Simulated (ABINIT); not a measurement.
ZrS:

```
CELL_PARAMETERS angstrom
0.00000 2.62500 2.62500
2.62500 0.00000 2.62500
2.62500 2.62500 0.00000
ATOMIC_POSITIONS crystal
Zr 0.00000 0.00000 0.00000
S 0.50000 0.50000 0.50000
```

Program: ABINIT 10.8.3 (patched build). Alike in all runs: cell as given; cutoff (eV) 544; smearing fermi-dirac 0.05 eV. Hardware: 1 thread of Arm Neoverse V1, on a shared host.

**Question.** Order these runs on this cell by their wall time, lowest first.
A. task band structure; level LDA-PZ; potentials or basis JTH PAW LDA v2.0; spin off; k mesh 9 × 9 × 9; mesh quality not flagged
B. task single point; level PBEsol; potentials or basis JTH PAW PBE v2.0; spin off; k mesh 4 × 4 × 4; mesh quality coarse
C. task band structure; level BP86; potentials or basis JTH PAW PBE v2.0; spin SOC, no magnetisation; k mesh 9 × 9 × 9; mesh quality not flagged

**Answer.** B (9.7 s), A (41 s), C (220 s).

Caveats: some runs use coarse meshes.
